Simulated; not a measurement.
# How the vibrations of HfS change with volume

These are results of DFT LDA, scalar-relativistic, plane waves, PAW, not measurements. Plane waves to 420 eV; Γ-centred k mesh 12×12×12; Fermi-Dirac smearing of 0.15 eV. No spin polarisation. Phonons by linear response, acoustic sum rule imposed.

The cell, relaxed at this level:
```
Hf S
1.0
     3.33576    0.00000    0.00000
    -1.66788    2.88885    0.00000
     0.00000    0.00000    3.37730
Hf S
1 1
Direct
  0.00000 0.00000 0.00000
  0.66667 0.33333 0.50000
```

In a metal, frequencies depend on the k mesh and the smearing, soft modes most. Spin–orbit coupling is left out, which matters for heavy elements. A semilocal functional can close a gap that the real compound has.

Cells at 0.98 and 1.02 times the equilibrium volume were relaxed in shape and atoms as far as symmetry leaves them free; γ = −d ln ν / d ln V, modes matched by rank.

Problem. Give the optical frequencies at Γ (cm⁻¹) at the three volumes and the mode Grüneisen parameters.

Solution.
```
0.98 V    V  1.02 V     γ  degeneracy
   334  320     307  2.09           1
   339  329     320  1.40           2
```

Problem. What pressures hold the two strained cells, and what bulk modulus follows?

Solution. 3.63 GPa at 0.98 V and -3.27 GPa at 1.02 V, so B = −dP/d ln V ≈ 172 GPa.

Wall-clock times, where recorded: LDA cell relaxation (2 atoms), 9.7 s; LDA fixed-volume relaxation (2 runs, 2 atoms), 63 to 70 s each; LDA phonon run (3 runs), 28 s to 3.1 min each. They ran on one thread of AMD EPYC (Zen 3) or AMD EPYC 9R45 (Zen 5). The times give a sense of scale, and aren't a controlled comparison. The hosts were shared, and the program was a development build.
